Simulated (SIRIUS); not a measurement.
# TaRu (P1) in SIRIUS: convergence with gk cutoff

Aim: find how far gk cutoff must go before the results for TaRu settle, at PBE. This setting moves, with any that are tied to it; all else stays.

Everything below comes from runs of SIRIUS 7.12.0. Logs are shortened: lines on timing, memory, paths and dates and some standing lists are left out, and cuts for length are marked. The log counts tension as positive stress, the text compression.

## Step 1: The cell of the first run

The typed cell holds 2 atoms: a = 3.187 Å, b = 3.187 Å, c = 3.187 Å, α = 90.00°, β = 90.00°, γ = 90.00°.

The cell isn't the ideal one: atoms moved at random.

## Step 2: With gk cutoff 1.98 1/bohr

File sirius.json:

```json
{
  "control": {
    "processing_unit": "cpu",
    "std_evp_solver_name": "lapack",
    "gen_evp_solver_name": "lapack",
    "verbosity": 2,
    "print_forces": true,
    "ortho_rf": true,
    "use_second_variation": true,
    "rmt_max": 3.0,
    "num_bands_to_print": 24,
    "save_wf": true
  },
  "parameters": {
    "electronic_structure_method": "full_potential_lapwlo",
    "xc_functionals": ["XC_GGA_X_PBE", "XC_GGA_C_PBE"],
    "core_relativity": "dirac",
    "valence_relativity": "iora",
    "num_fv_states": 33,
    "smearing": "fermi_dirac",
    "smearing_width": 0.0018374661,
    "pw_cutoff": 20,
    "gk_cutoff": 1.98,
    "lmax_apw": 10,
    "lmax_rho": 8,
    "lmax_pot": 8,
    "num_mag_dims": 0,
    "auto_rmt": 0,
    "ngridk": [8, 8, 8],
    "shiftk": [0, 0, 0],
    "num_dft_iter": 80,
    "energy_tol": 1e-07,
    "density_tol": 1e-05,
    "use_symmetry": true
  },
  "settings": {"tol_ne": 1e-10},
  "iterative_solver": {"type": "exact"},
  "mixer": {"type": "anderson", "beta": 0.5, "max_history": 8},
  "unit_cell": {
    "lattice_vectors": [[6.0225571592, 0.0, 0.0], [0.0, 6.0225571592, 0.0], [0.0, 0.0, 6.0225571592]],
    "atom_types": ["Ru", "Ta"],
    "atom_files": {"Ru": "Ru.json", "Ta": "Ta.json"},
    "atoms": {"Ru": [[-0.002346, -0.016601, 0.006169]], "Ta": [[0.484248, 0.499521, 0.50697]]}
  }
}
```

File Ru.json:

```json
{
  "name": "ruthenium",
  "symbol": "Ru",
  "number": 44,
  "mass": 101.07,
  "rmin": 1e-06,
  "rmt": 2.46,
  "nrmt": 800,
  "rinf": 16.17,
  "core": "1s2s2p3s3p3d",
  "valence": [
    {"basis": [{"enu": 0.24, "dme": 0, "n": 0, "auto": 0}, {"enu": 0.24, "dme": 1, "n": 0, "auto": 0}]},
    {"l": 0, "n": 1, "basis": [{"enu": 0.34, "dme": 0, "n": 0, "auto": 0}]},
    {"l": 1, "n": 2, "basis": [{"enu": 0.34, "dme": 0, "n": 0, "auto": 0}]},
    {"l": 2, "n": 3, "basis": [{"enu": 0.34, "dme": 0, "n": 0, "auto": 0}]},
    {"l": 3, "n": 4, "basis": [{"enu": 0.34, "dme": 0, "n": 0, "auto": 0}]}
  ],
  "lo": [
    {"l": 0, "basis": [{"enu": 0.34, "dme": 0, "n": 0, "auto": 0}, {"enu": 0.34, "dme": 1, "n": 0, "auto": 0}]},
    {
      "l": 0,
      "basis": [{"enu": -2.2955, "dme": 0, "n": 4, "auto": 1}, {"enu": -2.2955, "dme": 1, "n": 4, "auto": 1}]
    },
    {
      "l": 0,
      "basis": [{"enu": -2.2955, "dme": 1, "n": 4, "auto": 1}, {"enu": 0.34, "dme": 0, "n": 0, "auto": 0}]
    },
    {"l": 0, "basis": [{"enu": 0.34, "dme": 0, "n": 0, "auto": 0}, {"enu": 2.9839, "dme": 0, "n": 0, "auto": 0}]},
    {"l": 1, "basis": [{"enu": 0.34, "dme": 0, "n": 0, "auto": 0}, {"enu": 0.34, "dme": 1, "n": 0, "auto": 0}]},
    {
      "l": 1,
      "basis": [{"enu": -1.2022, "dme": 0, "n": 4, "auto": 1}, {"enu": -1.2022, "dme": 1, "n": 4, "auto": 1}]
    },
    {
      "l": 1,
      "basis": [{"enu": -1.2022, "dme": 1, "n": 4, "auto": 1}, {"enu": 0.34, "dme": 0, "n": 0, "auto": 0}]
    },
    {"l": 1, "basis": [{"enu": 0.34, "dme": 0, "n": 0, "auto": 0}, {"enu": 3.3805, "dme": 0, "n": 0, "auto": 0}]},
    {"l": 2, "basis": [{"enu": 0.34, "dme": 0, "n": 0, "auto": 0}, {"enu": 0.34, "dme": 1, "n": 0, "auto": 0}]},
    {"l": 2, "basis": [{"enu": 0.34, "dme": 1, "n": 0, "auto": 0}, {"enu": 0.34, "dme": 2, "n": 0, "auto": 0}]},
    {"l": 2, "basis": [{"enu": 0.34, "dme": 0, "n": 0, "auto": 0}, {"enu": 2.9178, "dme": 0, "n": 0, "auto": 0}]},
    {"l": 3, "basis": [{"enu": 0.34, "dme": 0, "n": 0, "auto": 0}, {"enu": 0.34, "dme": 1, "n": 0, "auto": 0}]},
    {"l": 3, "basis": [{"enu": 0.34, "dme": 0, "n": 0, "auto": 0}, {"enu": 3.2153, "dme": 0, "n": 0, "auto": 0}]}
  ],
  "free_atom": [... radial grid and density of the free atom, the start of the SCF ...]
}
```

File Ta.json:

```json
{
  "name": "tantalum",
  "symbol": "Ta",
  "number": 73,
  "mass": 180.94788,
  "rmin": 1e-06,
  "rmt": 2.56,
  "nrmt": 800,
  "rinf": 15.8,
  "core": "1s2s2p3s3p3d4s4p4d",
  "valence": [
    {"basis": [{"enu": 0.24, "dme": 0, "n": 0, "auto": 0}, {"enu": 0.24, "dme": 1, "n": 0, "auto": 0}]},
    {"l": 0, "n": 1, "basis": [{"enu": 0.34, "dme": 0, "n": 0, "auto": 0}]},
    {"l": 1, "n": 2, "basis": [{"enu": 0.34, "dme": 0, "n": 0, "auto": 0}]},
    {"l": 2, "n": 3, "basis": [{"enu": 0.34, "dme": 0, "n": 0, "auto": 0}]},
    {"l": 3, "n": 4, "basis": [{"enu": 0.34, "dme": 0, "n": 0, "auto": 0}]},
    {"l": 4, "n": 5, "basis": [{"enu": 0.34, "dme": 0, "n": 0, "auto": 0}]}
  ],
  "lo": [
    {"l": 0, "basis": [{"enu": 0.34, "dme": 0, "n": 0, "auto": 0}, {"enu": 0.34, "dme": 1, "n": 0, "auto": 0}]},
    {
      "l": 0,
      "basis": [{"enu": -2.1972, "dme": 0, "n": 5, "auto": 1}, {"enu": -2.1972, "dme": 1, "n": 5, "auto": 1}]
    },
    {
      "l": 0,
      "basis": [{"enu": -2.1972, "dme": 1, "n": 5, "auto": 1}, {"enu": 0.34, "dme": 0, "n": 0, "auto": 0}]
    },
    {"l": 0, "basis": [{"enu": 0.34, "dme": 0, "n": 0, "auto": 0}, {"enu": 2.7814, "dme": 0, "n": 0, "auto": 0}]},
    {"l": 1, "basis": [{"enu": 0.34, "dme": 0, "n": 0, "auto": 0}, {"enu": 0.34, "dme": 1, "n": 0, "auto": 0}]},
    {
      "l": 1,
      "basis": [{"enu": -0.9703, "dme": 0, "n": 5, "auto": 1}, {"enu": -0.9703, "dme": 1, "n": 5, "auto": 1}]
    },
    {
      "l": 1,
      "basis": [{"enu": -0.9703, "dme": 1, "n": 5, "auto": 1}, {"enu": 0.34, "dme": 0, "n": 0, "auto": 0}]
    },
    {"l": 1, "basis": [{"enu": 0.34, "dme": 0, "n": 0, "auto": 0}, {"enu": 3.1476, "dme": 0, "n": 0, "auto": 0}]},
    {"l": 2, "basis": [{"enu": 0.34, "dme": 0, "n": 0, "auto": 0}, {"enu": 0.34, "dme": 1, "n": 0, "auto": 0}]},
    {"l": 2, "basis": [{"enu": 0.34, "dme": 1, "n": 0, "auto": 0}, {"enu": 0.34, "dme": 2, "n": 0, "auto": 0}]},
    {"l": 2, "basis": [{"enu": 0.34, "dme": 0, "n": 0, "auto": 0}, {"enu": 2.7204, "dme": 0, "n": 0, "auto": 0}]},
    {"l": 3, "basis": [{"enu": 0.34, "dme": 0, "n": 0, "auto": 0}, {"enu": 0.34, "dme": 1, "n": 0, "auto": 0}]},
    {
      "l": 3,
      "basis": [{"enu": -0.4447, "dme": 0, "n": 4, "auto": 1}, {"enu": -0.4447, "dme": 1, "n": 4, "auto": 1}]
    },
    {
      "l": 3,
      "basis": [{"enu": -0.4447, "dme": 1, "n": 4, "auto": 1}, {"enu": 0.34, "dme": 0, "n": 0, "auto": 0}]
    },
    {"l": 3, "basis": [{"enu": 0.34, "dme": 0, "n": 0, "auto": 0}, {"enu": 3.88, "dme": 0, "n": 0, "auto": 0}]},
    {"l": 4, "basis": [{"enu": 0.34, "dme": 0, "n": 0, "auto": 0}, {"enu": 0.34, "dme": 1, "n": 0, "auto": 0}]},
    {"l": 4, "basis": [{"enu": 0.34, "dme": 0, "n": 0, "auto": 0}, {"enu": 3.2697, "dme": 0, "n": 0, "auto": 0}]}
  ],
  "free_atom": [... radial grid and density of the free atom, the start of the SCF ...]
}
```

File sirius_start.json:

```json
{
  "control": {
    "processing_unit": "cpu",
    "std_evp_solver_name": "lapack",
    "gen_evp_solver_name": "lapack",
    "verbosity": 1,
    "print_forces": false,
    "ortho_rf": true,
    "use_second_variation": true,
    "rmt_max": 3.0,
    "num_bands_to_print": 24,
    "save_wf": false
  },
  "parameters": {
    "electronic_structure_method": "full_potential_lapwlo",
    "xc_functionals": ["XC_LDA_X", "XC_LDA_C_PW"],
    "core_relativity": "dirac",
    "valence_relativity": "iora",
    "num_fv_states": 33,
    "smearing": "fermi_dirac",
    "smearing_width": 0.0055123983,
    "pw_cutoff": 20,
    "gk_cutoff": 1.58,
    "lmax_apw": 10,
    "lmax_rho": 8,
    "lmax_pot": 8,
    "num_mag_dims": 0,
    "auto_rmt": 0,
    "ngridk": [3, 3, 3],
    "shiftk": [0, 0, 0],
    "num_dft_iter": 30,
    "energy_tol": 0.01,
    "density_tol": 0.05,
    "use_symmetry": true
  },
  "settings": {"tol_ne": 1e-10},
  "iterative_solver": {"type": "exact"},
  "mixer": {"type": "anderson", "beta": 0.5, "max_history": 8},
  "unit_cell": {
    "lattice_vectors": [[6.0225571592, 0.0, 0.0], [0.0, 6.0225571592, 0.0], [0.0, 0.0, 6.0225571592]],
    "atom_types": ["Ru", "Ta"],
    "atom_files": {"Ru": "Ru.json", "Ta": "Ta.json"},
    "atoms": {"Ru": [[-0.002346, -0.016601, 0.006169]], "Ta": [[0.484248, 0.499521, 0.50697]]}
  }
}
```

Potentials or basis: all-electron FP-LAPW, apw+lo standard.

Command:

```
OMP_NUM_THREADS=1 sirius.scf --input=sirius_start.json --output=start.json
OMP_NUM_THREADS=1 sirius.scf --input=sirius.json --output=output.json --task=1
```

Run time: 2.4 min. Hardware: 1 thread of Arm Neoverse V1, shared host; peak memory 0.61 GiB.

Results:

| Item | Value |
| --- | --- |
| Free energy | -548520.3355 eV |
| Largest force | 0.471 eV/Å |
| Band gap on the k mesh | none (metal or under the smearing width) |
| All electrons inside the program's atomic spheres | Ta 70.85; Ru 42.47 (radii Ru 2.46, Ta 2.56 bohr) |

## Step 3: With gk cutoff 2.34 1/bohr

Edit sirius.json of step 2 so:

```diff
@@ -22,3 +22,3 @@
     "pw_cutoff": 20,
-    "gk_cutoff": 1.98,
+    "gk_cutoff": 2.34,
     "lmax_apw": 10,
```

File Ru.json:

```json
{
  "name": "ruthenium",
  "symbol": "Ru",
  "number": 44,
  "mass": 101.07,
  "rmin": 1e-06,
  "rmt": 2.46,
  "nrmt": 800,
  "rinf": 16.17,
  "core": "1s2s2p3s3p3d",
  "valence": [
    {"basis": [{"enu": 0.22, "dme": 0, "n": 0, "auto": 0}, {"enu": 0.22, "dme": 1, "n": 0, "auto": 0}]},
    {"l": 0, "n": 1, "basis": [{"enu": 0.32, "dme": 0, "n": 0, "auto": 0}]},
    {"l": 1, "n": 2, "basis": [{"enu": 0.32, "dme": 0, "n": 0, "auto": 0}]},
    {"l": 2, "n": 3, "basis": [{"enu": 0.32, "dme": 0, "n": 0, "auto": 0}]},
    {"l": 3, "n": 4, "basis": [{"enu": 0.32, "dme": 0, "n": 0, "auto": 0}]}
  ],
  "lo": [
    {"l": 0, "basis": [{"enu": 0.32, "dme": 0, "n": 0, "auto": 0}, {"enu": 0.32, "dme": 1, "n": 0, "auto": 0}]},
    {
      "l": 0,
      "basis": [{"enu": -2.3155, "dme": 0, "n": 4, "auto": 1}, {"enu": -2.3155, "dme": 1, "n": 4, "auto": 1}]
    },
    {
      "l": 0,
      "basis": [{"enu": -2.3155, "dme": 1, "n": 4, "auto": 1}, {"enu": 0.32, "dme": 0, "n": 0, "auto": 0}]
    },
    {"l": 0, "basis": [{"enu": 0.32, "dme": 0, "n": 0, "auto": 0}, {"enu": 2.9639, "dme": 0, "n": 0, "auto": 0}]},
    {"l": 1, "basis": [{"enu": 0.32, "dme": 0, "n": 0, "auto": 0}, {"enu": 0.32, "dme": 1, "n": 0, "auto": 0}]},
    {
      "l": 1,
      "basis": [{"enu": -1.2222, "dme": 0, "n": 4, "auto": 1}, {"enu": -1.2222, "dme": 1, "n": 4, "auto": 1}]
    },
    {
      "l": 1,
      "basis": [{"enu": -1.2222, "dme": 1, "n": 4, "auto": 1}, {"enu": 0.32, "dme": 0, "n": 0, "auto": 0}]
    },
    {"l": 1, "basis": [{"enu": 0.32, "dme": 0, "n": 0, "auto": 0}, {"enu": 3.3605, "dme": 0, "n": 0, "auto": 0}]},
    {"l": 2, "basis": [{"enu": 0.32, "dme": 0, "n": 0, "auto": 0}, {"enu": 0.32, "dme": 1, "n": 0, "auto": 0}]},
    {"l": 2, "basis": [{"enu": 0.32, "dme": 1, "n": 0, "auto": 0}, {"enu": 0.32, "dme": 2, "n": 0, "auto": 0}]},
    {"l": 2, "basis": [{"enu": 0.32, "dme": 0, "n": 0, "auto": 0}, {"enu": 2.8978, "dme": 0, "n": 0, "auto": 0}]},
    {"l": 3, "basis": [{"enu": 0.32, "dme": 0, "n": 0, "auto": 0}, {"enu": 0.32, "dme": 1, "n": 0, "auto": 0}]},
    {"l": 3, "basis": [{"enu": 0.32, "dme": 0, "n": 0, "auto": 0}, {"enu": 3.1953, "dme": 0, "n": 0, "auto": 0}]}
  ],
  "free_atom": [... radial grid and density of the free atom, the start of the SCF ...]
}
```

File Ta.json:

```json
{
  "name": "tantalum",
  "symbol": "Ta",
  "number": 73,
  "mass": 180.94788,
  "rmin": 1e-06,
  "rmt": 2.56,
  "nrmt": 800,
  "rinf": 15.8,
  "core": "1s2s2p3s3p3d4s4p4d",
  "valence": [
    {"basis": [{"enu": 0.22, "dme": 0, "n": 0, "auto": 0}, {"enu": 0.22, "dme": 1, "n": 0, "auto": 0}]},
    {"l": 0, "n": 1, "basis": [{"enu": 0.32, "dme": 0, "n": 0, "auto": 0}]},
    {"l": 1, "n": 2, "basis": [{"enu": 0.32, "dme": 0, "n": 0, "auto": 0}]},
    {"l": 2, "n": 3, "basis": [{"enu": 0.32, "dme": 0, "n": 0, "auto": 0}]},
    {"l": 3, "n": 4, "basis": [{"enu": 0.32, "dme": 0, "n": 0, "auto": 0}]},
    {"l": 4, "n": 5, "basis": [{"enu": 0.32, "dme": 0, "n": 0, "auto": 0}]}
  ],
  "lo": [
    {"l": 0, "basis": [{"enu": 0.32, "dme": 0, "n": 0, "auto": 0}, {"enu": 0.32, "dme": 1, "n": 0, "auto": 0}]},
    {
      "l": 0,
      "basis": [{"enu": -2.2172, "dme": 0, "n": 5, "auto": 1}, {"enu": -2.2172, "dme": 1, "n": 5, "auto": 1}]
    },
    {
      "l": 0,
      "basis": [{"enu": -2.2172, "dme": 1, "n": 5, "auto": 1}, {"enu": 0.32, "dme": 0, "n": 0, "auto": 0}]
    },
    {"l": 0, "basis": [{"enu": 0.32, "dme": 0, "n": 0, "auto": 0}, {"enu": 2.7614, "dme": 0, "n": 0, "auto": 0}]},
    {"l": 1, "basis": [{"enu": 0.32, "dme": 0, "n": 0, "auto": 0}, {"enu": 0.32, "dme": 1, "n": 0, "auto": 0}]},
    {
      "l": 1,
      "basis": [{"enu": -0.9903, "dme": 0, "n": 5, "auto": 1}, {"enu": -0.9903, "dme": 1, "n": 5, "auto": 1}]
    },
    {
      "l": 1,
      "basis": [{"enu": -0.9903, "dme": 1, "n": 5, "auto": 1}, {"enu": 0.32, "dme": 0, "n": 0, "auto": 0}]
    },
    {"l": 1, "basis": [{"enu": 0.32, "dme": 0, "n": 0, "auto": 0}, {"enu": 3.1276, "dme": 0, "n": 0, "auto": 0}]},
    {"l": 2, "basis": [{"enu": 0.32, "dme": 0, "n": 0, "auto": 0}, {"enu": 0.32, "dme": 1, "n": 0, "auto": 0}]},
    {"l": 2, "basis": [{"enu": 0.32, "dme": 1, "n": 0, "auto": 0}, {"enu": 0.32, "dme": 2, "n": 0, "auto": 0}]},
    {"l": 2, "basis": [{"enu": 0.32, "dme": 0, "n": 0, "auto": 0}, {"enu": 2.7004, "dme": 0, "n": 0, "auto": 0}]},
    {"l": 3, "basis": [{"enu": 0.32, "dme": 0, "n": 0, "auto": 0}, {"enu": 0.32, "dme": 1, "n": 0, "auto": 0}]},
    {
      "l": 3,
      "basis": [{"enu": -0.4647, "dme": 0, "n": 4, "auto": 1}, {"enu": -0.4647, "dme": 1, "n": 4, "auto": 1}]
    },
    {
      "l": 3,
      "basis": [{"enu": -0.4647, "dme": 1, "n": 4, "auto": 1}, {"enu": 0.32, "dme": 0, "n": 0, "auto": 0}]
    },
    {"l": 3, "basis": [{"enu": 0.32, "dme": 0, "n": 0, "auto": 0}, {"enu": 3.86, "dme": 0, "n": 0, "auto": 0}]},
    {"l": 4, "basis": [{"enu": 0.32, "dme": 0, "n": 0, "auto": 0}, {"enu": 0.32, "dme": 1, "n": 0, "auto": 0}]},
    {"l": 4, "basis": [{"enu": 0.32, "dme": 0, "n": 0, "auto": 0}, {"enu": 3.2497, "dme": 0, "n": 0, "auto": 0}]}
  ],
  "free_atom": [... radial grid and density of the free atom, the start of the SCF ...]
}
```

Edit sirius_start.json of step 2 so:

```diff
@@ -22,3 +22,3 @@
     "pw_cutoff": 20,
-    "gk_cutoff": 1.58,
+    "gk_cutoff": 1.87,
     "lmax_apw": 10,
```

Potentials or basis: all-electron FP-LAPW, apw+lo standard.

Command:

```
OMP_NUM_THREADS=1 sirius.scf --input=sirius_start.json --output=start.json
OMP_NUM_THREADS=1 sirius.scf --input=sirius.json --output=output.json --task=1
```

It took 2.5 min on 1 thread of Arm Neoverse V1, shared host; peak memory 0.66 GiB.

Results:

- Free energy: -548524.3943 eV
- Largest force: 0.291 eV/Å
- Band gap on the k mesh: none (metal or under the smearing width)
- All electrons inside the program's atomic spheres: Ta 70.91; Ru 42.57 (radii Ru 2.46, Ta 2.56 bohr)

## Step 4: With gk cutoff 2.7 1/bohr

Edit sirius.json of step 3 so:

```diff
@@ -22,3 +22,3 @@
     "pw_cutoff": 20,
-    "gk_cutoff": 2.34,
+    "gk_cutoff": 2.7,
     "lmax_apw": 10,
```

Ru.json is that of step 3.

Ta.json is that of step 3.

Edit sirius_start.json of step 3 so:

```diff
@@ -22,3 +22,3 @@
     "pw_cutoff": 20,
-    "gk_cutoff": 1.87,
+    "gk_cutoff": 2.16,
     "lmax_apw": 10,
```

Command:

```
OMP_NUM_THREADS=1 sirius.scf --input=sirius_start.json --output=start.json
OMP_NUM_THREADS=1 sirius.scf --input=sirius.json --output=output.json --task=1
```

It took 2.9 min on 1 thread of Arm Neoverse V1, shared host; peak memory 0.73 GiB.

What came out:

| Quantity | Value |
| --- | --- |
| Free energy | -548526.2706 eV |
| Largest force | 0.303 eV/Å |
| Band gap on the k mesh | none (metal or under the smearing width) |
| All electrons inside the program's atomic spheres | Ta 70.94; Ru 42.63 (radii Ru 2.46, Ta 2.56 bohr) |

## Step 5: With gk cutoff 3.05 1/bohr

Edit sirius.json of step 4 so:

```diff
@@ -22,3 +22,3 @@
     "pw_cutoff": 20,
-    "gk_cutoff": 2.7,
+    "gk_cutoff": 3.05,
     "lmax_apw": 10,
```

Ru.json is that of step 4.

Ta.json is that of step 4.

Edit sirius_start.json of step 4 so:

```diff
@@ -22,3 +22,3 @@
     "pw_cutoff": 20,
-    "gk_cutoff": 2.16,
+    "gk_cutoff": 2.44,
     "lmax_apw": 10,
```

Command:

```
OMP_NUM_THREADS=1 sirius.scf --input=sirius_start.json --output=start.json
OMP_NUM_THREADS=1 sirius.scf --input=sirius.json --output=output.json --task=1
```

Wall time 3.4 min (1 thread of Arm Neoverse V1, shared host); peak memory 0.82 GiB.

What came out:

* Free energy: -548526.8781 eV
* Largest force: 0.287 eV/Å
* Band gap on the k mesh: none (metal or under the smearing width)
* All electrons inside the program's atomic spheres: Ta 70.96; Ru 42.65 (radii Ru 2.46, Ta 2.56 bohr)

[end of part 1 of 3]
